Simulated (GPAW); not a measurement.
# ZrC (Fm-3m) in GPAW: notebook

The runs below take ZrC through single point, relaxation of cell and atoms, with PBE, B3LYP.

Program: GPAW 26.7.0. These are calculated values, not measurements. Logs are shortened: lines on timing, memory, paths and dates and some standing lists are left out, and cuts for length are marked. The log counts tension as positive stress, the text compression.

## Step 1: The structure

It takes space group Fm-3m (No. 225, cubic). The conventional cell has a = 4.730 Å, b = 4.730 Å, c = 4.730 Å, α = 90.00°, β = 90.00°, γ = 90.00°. Zr (site symmetry m-3m) is surrounded by 6 C at 2.37 Å. C (site symmetry m-3m) has 6 Zr at 2.37 Å as nearest neighbours.

## Step 2: Single point, PBE

Contents of run.py:

```python
from ase.dft.bandgap import bandgap
from ase.io import write
from ase.spacegroup import crystal
from ase.units import GPa
from gpaw import GPAW, PW

# Zr 4b
# C 4a
atoms = crystal(['Zr', 'C'],
                basis=[[0.5, 0.0, 0.0],
                       [0.0, 0.0, 0.0]],
                spacegroup=225, setting=1,  # Fm-3m
                cellpar=[4.73, 4.73, 4.73, 90.0, 90.0, 90.0],
                primitive_cell=True)

calc = GPAW(mode=PW(900),
            xc='PBE',
            kpts={'size': (8, 8, 8), 'gamma': True},
            occupations={'name': 'fermi-dirac', 'width': 0.05},
            nbands=18,
            convergence={'density': 1e-05, 'energy': 1e-05},
            maxiter=75,
            txt='gpaw.txt')
atoms.calc = calc
energy = atoms.get_potential_energy()
forces = atoms.get_forces()
stress = atoms.get_stress()
calc.write('gs.gpw')
write('result.traj', atoms)
print(f'Energy: {energy:.6f} eV')
print('Forces (eV/A):')
print(forces.round(4))
print('Stress (GPa):', (stress / GPa).round(3))
print('Fermi level:', round(calc.get_fermi_level(), 4), 'eV')
print(f'Gap: {bandgap(calc)[0]:.4f} eV, direct: {bandgap(calc, direct=True)[0]:.4f} eV')
```

Potentials or basis: GPAW PAW data sets (gpaw-data 1.2.1), pw.

Run with:

```console
$ OMP_NUM_THREADS=1 python run.py
```

gpaw.txt:

```text
__  _  _
 | _ |_)|_||  |
 |__||  | ||/\| - 26.7.0

Input parameters:
  mode=PW(ecut=900.0000000000001),
  convergence={'density': 1e-05, 'energy': 1e-05},
  kpts=MonkhorstPack(size=(8, 8, 8), gamma=True),
  maxiter=75,
  nbands=18,
  occupations=Occupations(name='fermi-dirac', width=0.05),
  xc=XC(name='PBE')

Diagonalizing LCAO Hamiltonian
Converting LCAO to pw mode

               Zr

       C

Atoms  # Å, Bohr magnetons
|   | symbol |        x |        y |        z |    initial magnetic moments |
|---|--------|----------|----------|----------|-----------------------------|
| 0 |     Zr | 2.365000 | 2.365000 | 2.365000 | ( 0.0000,  0.0000,  0.0000) |
| 1 |      C | 0.000000 | 0.000000 | 0.000000 | ( 0.0000,  0.0000,  0.0000) |

Unit cell  # Å
| periodic |        x |        y |        z |  lengths |    angles |
|----------|----------|----------|----------|----------|-----------|
|      yes | 0.000000 | 2.365000 | 2.365000 | 3.344615 | 60.000000 |
|      yes | 2.365000 | 0.000000 | 2.365000 | 3.344615 | 60.000000 |
|      yes | 2.365000 | 2.365000 | 0.000000 | 3.344615 | 60.000000 |

Number of symmetries: 48
Symmetry operations  # r_c * U_cc + t_c -> r_c
|    | kind |            matrix            |
|----|------|------------------------------|
|  0 |  σ   |  1, 0, 0,  1, 0,-1,  1,-1, 0 |
|  1 |  C2  |  1, 0, 0,  1,-1, 0,  1, 0,-1 |
|  2 |  E   |  1, 0, 0,  0, 1, 0,  0, 0, 1 |
|  3 |  σ   |  1, 0, 0,  0, 0, 1,  0, 1, 0 |
|  4 |  C4  |  1, 0,-1,  1, 0, 0,  1,-1, 0 |
|  5 |  S6  |  1, 0,-1,  1,-1, 0,  1, 0, 0 |
|  6 |  σ   |  1, 0,-1,  0, 1,-1,  0, 0,-1 |
|  7 |  C3  |  1, 0,-1,  0, 0,-1,  0, 1,-1 |
|  8 |  S6  |  1,-1, 0,  1, 0, 0,  1, 0,-1 |
|  9 |  C4  |  1,-1, 0,  1, 0,-1,  1, 0, 0 |
| 10 |  C3  |  1,-1, 0,  0,-1, 1,  0,-1, 0 |
| 11 |  σ   |  1,-1, 0,  0,-1, 0,  0,-1, 1 |
| 12 |  σ   |  0, 1, 0,  1, 0, 0,  0, 0, 1 |
| 13 |  C4  |  0, 1, 0,  0, 1,-1, -1, 1, 0 |
| 14 |  C3  |  0, 1, 0,  0, 0, 1,  1, 0, 0 |
| 15 |  S6  |  0, 1, 0, -1, 1, 0,  0, 1,-1 |
| 16 |  C2  |  0, 1,-1,  1, 0,-1,  0, 0,-1 |
| 17 |  σ   |  0, 1,-1,  0, 1, 0, -1, 1, 0 |
| 18 |  S4  |  0, 1,-1,  0, 0,-1,  1, 0,-1 |
| 19 |  C4  |  0, 1,-1, -1, 1, 0,  0, 1, 0 |
| 20 |  C3  |  0, 0, 1,  1, 0, 0,  0, 1, 0 |
| 21 |  σ   |  0, 0, 1,  0, 1, 0,  1, 0, 0 |
| 22 |  S6  |  0, 0, 1,  0,-1, 1, -1, 0, 1 |
| 23 |  C4  |  0, 0, 1, -1, 0, 1,  0,-1, 1 |
| 24 |  S4  |  0, 0,-1,  1, 0,-1,  0, 1,-1 |
| 25 |  C3  |  0, 0,-1,  0, 1,-1,  1, 0,-1 |
| 26 |  C2  |  0, 0,-1,  0,-1, 0, -1, 0, 0 |
| 27 |  S6  |  0, 0,-1, -1, 0, 0,  0,-1, 0 |
| 28 |  S4  |  0,-1, 1,  1,-1, 0,  0,-1, 0 |
| 29 |  C4  |  0,-1, 1,  0, 0, 1, -1, 0, 1 |
| 30 |  C2  |  0,-1, 1,  0,-1, 0,  1,-1, 0 |
| 31 |  σ   |  0,-1, 1, -1, 0, 1,  0, 0, 1 |
| 32 |  C3  |  0,-1, 0,  1,-1, 0,  0,-1, 1 |
| 33 |  S6  |  0,-1, 0,  0, 0,-1, -1, 0, 0 |
| 34 |  S4  |  0,-1, 0,  0,-1, 1,  1,-1, 0 |
| 35 |  C2  |  0,-1, 0, -1, 0, 0,  0, 0,-1 |
| 36 |  C2  | -1, 1, 0,  0, 1, 0,  0, 1,-1 |
| 37 |  S6  | -1, 1, 0,  0, 1,-1,  0, 1, 0 |
| 38 |  S4  | -1, 1, 0, -1, 0, 1, -1, 0, 0 |
| 39 |  C3  | -1, 1, 0, -1, 0, 0, -1, 0, 1 |
| 40 |  S6  | -1, 0, 1,  0, 0, 1,  0,-1, 1 |
| 41 |  C2  | -1, 0, 1,  0,-1, 1,  0, 0, 1 |
| 42 |  C3  | -1, 0, 1, -1, 1, 0, -1, 0, 0 |
| 43 |  S4  | -1, 0, 1, -1, 0, 0, -1, 1, 0 |
| 44 |  C2  | -1, 0, 0,  0, 0,-1,  0,-1, 0 |
| 45 |  i   | -1, 0, 0,  0,-1, 0,  0, 0,-1 |
[... 69 lines left out ...]
    |   5p |  0.000 |      -1.470 |    1.334 |
    |   4d |  2.000 |      -3.600 |    1.244 |
    |    d |        |      23.611 |    1.244 |

    Using partial waves for Zr as LCAO basis

  C:
    name:    Carbon
    Z:       6.0
    valence: 4
    core:    2
    charge:  0.0  # [|e|]
    compensation charges:
      type: gauss
      rc: 0.20  # [Å]
      lmax: 2
    cutoffs:
      filter: 1.14  # [Å]
      core: 1.14  # [Å]
    projectors
    | kind |    occ | energy [eV] | rcut [Å] |
    |------|--------|-------------|----------|
    |   2s |  2.000 |     -13.751 |    0.635 |
    |   2p |  2.000 |      -5.284 |    0.635 |
    |    s |        |      13.461 |    0.635 |
    |    p |        |      21.927 |    0.635 |
    |    d |        |       0.000 |    0.635 |

    Using partial waves for C as LCAO basis

Reference energy: -98921.199351  # eV

eigensolver:
  PPCG
  Converge bands: occupied
  niter=2

density mixing:
  MSR1-Mixer
  Pratt-step length: 0.05
  Maximum mixing coefficient: 0.75
  Old densities: 10
  SVD Regularization: 0.005
  Good broyden scale: 1.0
  Trust region scale: 1.0
  Backstep threshold: 4.0
  History deletion threshold: 6.0
  Fourier metric: weight=20.0, sigma=0.015

occupation numbers:
  Fermi-Dirac:
    width: 0.0500  # eV

poisson solver:
  ecut: 7200.000000000001  # eV

xc functional:
  name: PBE with 2 nearest neighbor stencil

convergence criteria:
- Maximum integral of absolute [dens]ity change: 1e-05 electrons / valence electron
- Maximum [total energy] change in last 3 cyles: 1e-05 eV / valence electron
- Maximum integral of absolute [eigenst]ate change: 4e-08 eV^2 / valence electron
maximum number of iterations: 75

SCF iterations
|iter     | |      energy | eigst |  dens |
|---------|-|-------------|-------|-------|
|iter:   1| |  -20.225037 | -0.07 |       |
|iter:   2| |  -19.610771 | -1.76 | -0.80 |
|iter:   3| |  -18.384437 | -1.15 | -0.88 |
|iter:   4| |  -18.391679 | -3.03 | -1.59 |
|iter:   5| |  -18.398377 | -3.04 | -1.78 |
|iter:   6| |  -18.398321 | -4.94 | -3.05 |
|iter:   7| |  -18.398321c| -6.31 | -3.67 |
|iter:   8| |  -18.398321c| -7.18 | -4.07 |
|iter:   9| |  -18.398321c| -8.44c| -5.33c|

Converged in 9 steps
Energy contributions relative to reference atoms: (reference = -98921.199351)

Energy contributions:
  Kinetic:          11.113474
  Coulomb:         -13.645503
  Zero:              0.352124
  External:          0.000000
  Xc:              -16.216970
  Entropy:          -0.002893
  Spinorbit:         0.000000
  ----------------------------
  Free energy:     -18.399768
  Extrapolated:    -18.398321

dipole moment: (-9.411770, -9.411770, -9.411770)  # |e|*Ang

Fermi level: 10.186
Eigenvalues  # (at kpt = [0.000, 0.000, 0.000])
| band index |      eig [eV] | occ [0-2] |
|------------|---------------|-----------|
|          0 |       -37.950 |     2.000 |
|          1 |       -15.683 |     2.000 |
|          2 |       -15.683 |     2.000 |
|          3 |       -15.683 |     2.000 |
|          4 |        -1.010 |     2.000 |
|          5 |        11.163 |     0.000 |
|          6 |        11.163 |     0.000 |
|          7 |        11.163 |     0.000 |
|          8 |        11.319 |     0.000 |
|          9 |        11.319 |     0.000 |
|         10 |        11.319 |     0.000 |
|         11 |        12.991 |     0.000 |
|         12 |        12.991 |     0.000 |
|        ... |               |           |
|         17 |        32.262 |     0.000 |

No gap
No difference between direct/indirect transitions

Forces  # eV/Ang
|        x |        y |        z |
|----------|----------|----------|
| -0.00000 | -0.00000 | -0.00000 |  # Zr   0
|  0.00000 | -0.00000 |  0.00000 |  # C    1

Stress tensor  # eV/Ang^3
|         x |         y |         z |
|-----------|-----------|-----------|
|  0.023948 | -0.000000 | -0.000000 |
| -0.000000 |  0.023948 |  0.000000 |
| -0.000000 |  0.000000 |  0.023948 |

# Writing to gs.gpw (mode='')
```

Run time: 18 s. Hardware: 1 thread of Arm Neoverse V1, shared host; peak memory 0.17 GiB.

What came out:

```yaml
Free_energy: -18.3998 eV
Pressure: -3.8 GPa
Band_gap_on_the_k_mesh: none (metal or under the smearing width)
```

## Step 3: Single point, B3LYP

Contents of run.py:

```python
from ase.dft.bandgap import bandgap
from ase.io import read, write
from ase.parallel import parprint
from gpaw import GPAW, PW

atoms = read('POSCAR')

calc = GPAW(mode=PW(600),
            xc='B3LYP',
            kpts={'size': (4, 4, 4), 'gamma': True},
            occupations={'name': 'fermi-dirac', 'width': 0.05},
            nbands=14,
            convergence={'density': 1e-05, 'energy': 1e-05},
            maxiter=60,
            txt='gpaw.txt')
atoms.calc = calc
energy = atoms.get_potential_energy()
calc.write('gs.gpw')
write('result.traj', atoms)
parprint(f'Energy: {energy:.6f} eV')
parprint('Fermi level:', round(calc.get_fermi_level(), 4), 'eV')
parprint(f'Gap: {bandgap(calc)[0]:.4f} eV, direct: {bandgap(calc, direct=True)[0]:.4f} eV')
```

Contents of POSCAR:

```
ZrC
1.0
    0.0000000000      2.3650000000      2.3650000000
    2.3650000000      0.0000000000      2.3650000000
    2.3650000000      2.3650000000      0.0000000000
Zr C
1 1
Direct
    0.5000000000      0.5000000000      0.5000000000
    0.0000000000      0.0000000000      0.0000000000
```

Potentials or basis: GPAW PAW data sets (gpaw-data 1.2.1), pw.

Run with:

```console
$ OMP_NUM_THREADS=1 mpirun -n 4 gpaw python run.py
```

Run time: 5.4 min. Hardware: 4 MPI ranks of Arm Neoverse V1, shared host; peak memory 0.2 GiB.

It converged, with:

```yaml
Free_energy: -30.9721 eV
Band_gap_on_the_k_mesh: none (metal or under the smearing width)
```

Levels at points of the mesh, in eV from the Fermi level:
| k point | band 6 | band 7 | band 8 | band 9 | band 10 |
| --- | --- | --- | --- | --- | --- |
| (0.00, 0.00, 0.00) | 1.27 | 1.27 | 1.27 | 2.01 | 2.01 |
| (0.50, 0.50, 0.00) | -2.64 | -1.55 | 0.28 | 0.28 | 5.32 |
| (0.50, 0.50, 0.50) | -5.93 | -3.44 | -3.44 | 5.60 | 5.60 |

Caveat: the k mesh is coarse (spacing up to 0.58 Å⁻¹), so the values aren't converged, least of all with exact exchange; exact exchange converges slowly with the k mesh, and this mesh is small; the PAW data sets were made with another functional, which shifts forces and pressure a little.

## Step 4: Single point, PBE

Contents of run.py:

```python
from ase.dft.bandgap import bandgap
from ase.io import read, write
from ase.units import Bohr, GPa
from gpaw import GPAW, PW
from gpaw.elf import elf_from_dft_calculation

atoms = read('ZrC.xyz')

calc = GPAW(mode=PW(800),
            xc='PBE',
            kpts={'size': (10, 10, 10), 'gamma': True},
            occupations={'name': 'methfessel-paxton', 'order': 0, 'width': 0.011},
            nbands=18,
            convergence={'density': 1e-05, 'energy': 1e-05},
            maxiter=150,
            txt='gpaw.txt')
atoms.calc = calc
energy = atoms.get_potential_energy()
forces = atoms.get_forces()
stress = atoms.get_stress()
calc.write('gs.gpw')
write('result.traj', atoms)
print(f'Energy: {energy:.6f} eV')
print('Forces (eV/A):')
print(forces.round(4))
print('Stress (GPa):', (stress / GPa).round(3))
print('Fermi level:', round(calc.get_fermi_level(), 4), 'eV')
print(f'Gap: {bandgap(calc)[0]:.4f} eV, direct: {bandgap(calc, direct=True)[0]:.4f} eV')

# fields on the real-space grid
write('density.cube', atoms, data=calc.get_pseudo_density() * Bohr**3)
write('potential.cube', atoms, data=calc.get_electrostatic_potential())
write('elf.cube', atoms, data=elf_from_dft_calculation(calc).data)
```

Contents of ZrC.xyz:

```xyz
2
Lattice="0.0000000000 2.3650000000 2.3650000000 2.3650000000 0.0000000000 2.3650000000 2.3650000000 2.3650000000 0.0000000000" Properties=species:S:1:pos:R:3 pbc="T T T"
Zr     2.3650000000      2.3650000000      2.3650000000
C      0.0000000000      0.0000000000      0.0000000000
```

Potentials or basis: GPAW PAW data sets (gpaw-data 1.2.1), pw.

Run with:

```console
$ OMP_NUM_THREADS=1 python run.py
```

gpaw.txt:

```text
__  _  _
 | _ |_)|_||  |
 |__||  | ||/\| - 26.7.0

Input parameters:
  mode=PW(ecut=800.0),
  convergence={'density': 1e-05, 'energy': 1e-05},
  kpts=MonkhorstPack(size=(10, 10, 10), gamma=True),
  maxiter=150,
  nbands=18,
  occupations=Occupations(name='methfessel-paxton', order=0, width=0.011),
  xc=XC(name='PBE')

Diagonalizing LCAO Hamiltonian
Converting LCAO to pw mode

               Zr

       C

Atoms  # Å, Bohr magnetons
|   | symbol |        x |        y |        z |    initial magnetic moments |
|---|--------|----------|----------|----------|-----------------------------|
| 0 |     Zr | 2.365000 | 2.365000 | 2.365000 | ( 0.0000,  0.0000,  0.0000) |
| 1 |      C | 0.000000 | 0.000000 | 0.000000 | ( 0.0000,  0.0000,  0.0000) |

Unit cell  # Å
| periodic |        x |        y |        z |  lengths |    angles |
|----------|----------|----------|----------|----------|-----------|
|      yes | 0.000000 | 2.365000 | 2.365000 | 3.344615 | 60.000000 |
|      yes | 2.365000 | 0.000000 | 2.365000 | 3.344615 | 60.000000 |
|      yes | 2.365000 | 2.365000 | 0.000000 | 3.344615 | 60.000000 |

Number of symmetries: 48
Symmetry operations  # r_c * U_cc + t_c -> r_c
|    | kind |            matrix            |
|----|------|------------------------------|
|  0 |  σ   |  1, 0, 0,  1, 0,-1,  1,-1, 0 |
|  1 |  C2  |  1, 0, 0,  1,-1, 0,  1, 0,-1 |
|  2 |  E   |  1, 0, 0,  0, 1, 0,  0, 0, 1 |
|  3 |  σ   |  1, 0, 0,  0, 0, 1,  0, 1, 0 |
|  4 |  C4  |  1, 0,-1,  1, 0, 0,  1,-1, 0 |
|  5 |  S6  |  1, 0,-1,  1,-1, 0,  1, 0, 0 |
|  6 |  σ   |  1, 0,-1,  0, 1,-1,  0, 0,-1 |
|  7 |  C3  |  1, 0,-1,  0, 0,-1,  0, 1,-1 |
|  8 |  S6  |  1,-1, 0,  1, 0, 0,  1, 0,-1 |
|  9 |  C4  |  1,-1, 0,  1, 0,-1,  1, 0, 0 |
| 10 |  C3  |  1,-1, 0,  0,-1, 1,  0,-1, 0 |
| 11 |  σ   |  1,-1, 0,  0,-1, 0,  0,-1, 1 |
| 12 |  σ   |  0, 1, 0,  1, 0, 0,  0, 0, 1 |
| 13 |  C4  |  0, 1, 0,  0, 1,-1, -1, 1, 0 |
| 14 |  C3  |  0, 1, 0,  0, 0, 1,  1, 0, 0 |
| 15 |  S6  |  0, 1, 0, -1, 1, 0,  0, 1,-1 |
| 16 |  C2  |  0, 1,-1,  1, 0,-1,  0, 0,-1 |
| 17 |  σ   |  0, 1,-1,  0, 1, 0, -1, 1, 0 |
| 18 |  S4  |  0, 1,-1,  0, 0,-1,  1, 0,-1 |
| 19 |  C4  |  0, 1,-1, -1, 1, 0,  0, 1, 0 |
| 20 |  C3  |  0, 0, 1,  1, 0, 0,  0, 1, 0 |
| 21 |  σ   |  0, 0, 1,  0, 1, 0,  1, 0, 0 |
| 22 |  S6  |  0, 0, 1,  0,-1, 1, -1, 0, 1 |
| 23 |  C4  |  0, 0, 1, -1, 0, 1,  0,-1, 1 |
| 24 |  S4  |  0, 0,-1,  1, 0,-1,  0, 1,-1 |
| 25 |  C3  |  0, 0,-1,  0, 1,-1,  1, 0,-1 |
| 26 |  C2  |  0, 0,-1,  0,-1, 0, -1, 0, 0 |
| 27 |  S6  |  0, 0,-1, -1, 0, 0,  0,-1, 0 |
| 28 |  S4  |  0,-1, 1,  1,-1, 0,  0,-1, 0 |
| 29 |  C4  |  0,-1, 1,  0, 0, 1, -1, 0, 1 |
| 30 |  C2  |  0,-1, 1,  0,-1, 0,  1,-1, 0 |
| 31 |  σ   |  0,-1, 1, -1, 0, 1,  0, 0, 1 |
| 32 |  C3  |  0,-1, 0,  1,-1, 0,  0,-1, 1 |
| 33 |  S6  |  0,-1, 0,  0, 0,-1, -1, 0, 0 |
| 34 |  S4  |  0,-1, 0,  0,-1, 1,  1,-1, 0 |
| 35 |  C2  |  0,-1, 0, -1, 0, 0,  0, 0,-1 |
[... 112 lines left out ...]
  PPCG
  Converge bands: occupied
  niter=2

density mixing:
  MSR1-Mixer
  Pratt-step length: 0.05
  Maximum mixing coefficient: 0.75
  Old densities: 10
  SVD Regularization: 0.005
  Good broyden scale: 1.0
  Trust region scale: 1.0
  Backstep threshold: 4.0
  History deletion threshold: 6.0
  Fourier metric: weight=20.0, sigma=0.015

occupation numbers:
  Methfessel-Paxton:
    width: 0.0110  # eV
    order: 0

poisson solver:
  ecut: 6400.0  # eV

xc functional:
  name: PBE with 2 nearest neighbor stencil

convergence criteria:
- Maximum integral of absolute [dens]ity change: 1e-05 electrons / valence electron
- Maximum [total energy] change in last 3 cyles: 1e-05 eV / valence electron
- Maximum integral of absolute [eigenst]ate change: 4e-08 eV^2 / valence electron
maximum number of iterations: 150

SCF iterations
|iter     | |      energy | eigst |  dens |
|---------|-|-------------|-------|-------|
|iter:   1| |  -20.219035 | -0.08 |       |
|iter:   2| |  -19.605535 | -1.76 | -0.80 |
|iter:   3| |  -18.380403 | -1.15 | -0.88 |
|iter:   4| |  -18.387300 | -3.07 | -1.60 |
|iter:   5| |  -18.393993 | -3.06 | -1.79 |
|iter:   6| |  -18.393915 | -4.88 | -3.01 |
|iter:   7| |  -18.393914c| -6.30 | -3.66 |
|iter:   8| |  -18.393915c| -7.20 | -4.06 |
|iter:   9| |  -18.393915c| -8.39c| -5.31c|

Converged in 9 steps
Energy contributions relative to reference atoms: (reference = -98921.199351)

Energy contributions:
  Kinetic:          11.117064
  Coulomb:         -13.647484
  Zero:              0.352233
  External:          0.000000
  Xc:              -16.215728
  Entropy:          -0.000000
  Spinorbit:         0.000000
  ----------------------------
  Free energy:     -18.393915
  Extrapolated:    -18.393915

dipole moment: (-9.411351, -9.411351, -9.411351)  # |e|*Ang

Fermi level: 10.222
Eigenvalues  # (at kpt = [0.000, 0.000, 0.000])
| band index |      eig [eV] | occ [0-2] |
|------------|---------------|-----------|
|          0 |       -37.948 |     2.000 |
|          1 |       -15.681 |     2.000 |
|          2 |       -15.681 |     2.000 |
|          3 |       -15.681 |     2.000 |
|          4 |        -1.012 |     2.000 |
|          5 |        11.161 |     0.000 |
|          6 |        11.161 |     0.000 |
|          7 |        11.161 |     0.000 |
|          8 |        11.320 |     0.000 |
|          9 |        11.320 |     0.000 |
|         10 |        11.320 |     0.000 |
|         11 |        12.991 |     0.000 |
|         12 |        12.991 |     0.000 |
|        ... |               |           |
|         17 |        32.262 |     0.000 |

No gap
No difference between direct/indirect transitions

Forces  # eV/Ang
|       x |        y |        z |
|---------|----------|----------|
| 0.00000 | -0.00000 | -0.00000 |  # Zr   0
| 0.00000 |  0.00000 |  0.00000 |  # C    1

Stress tensor  # eV/Ang^3
|         x |        y |         z |
|-----------|----------|-----------|
|  0.024216 | 0.000000 | -0.000000 |
|  0.000000 | 0.024216 |  0.000000 |
| -0.000000 | 0.000000 |  0.024216 |

# Writing to gs.gpw (mode='')
```

stdout:

```text
Energy: -18.393915 eV
Forces (eV/A):
[[ 0. -0. -0.]
 [ 0.  0.  0.]]
Stress (GPa): [ 3.88  3.88  3.88  0.   -0.    0.  ]
Fermi level: 10.2219 eV
Gap: 0.0000 eV, direct: 0.0000 eV
```

It took 19 s on 1 thread of AMD EPYC 7R13 (Zen 3), shared host; peak memory 0.17 GiB.

Results:

```
Free energy            : -18.3939 eV
Pressure               : -3.9 GPa
Band gap on the k mesh : none (metal or under the smearing width)
```

(Continued in part 2 of 2.)
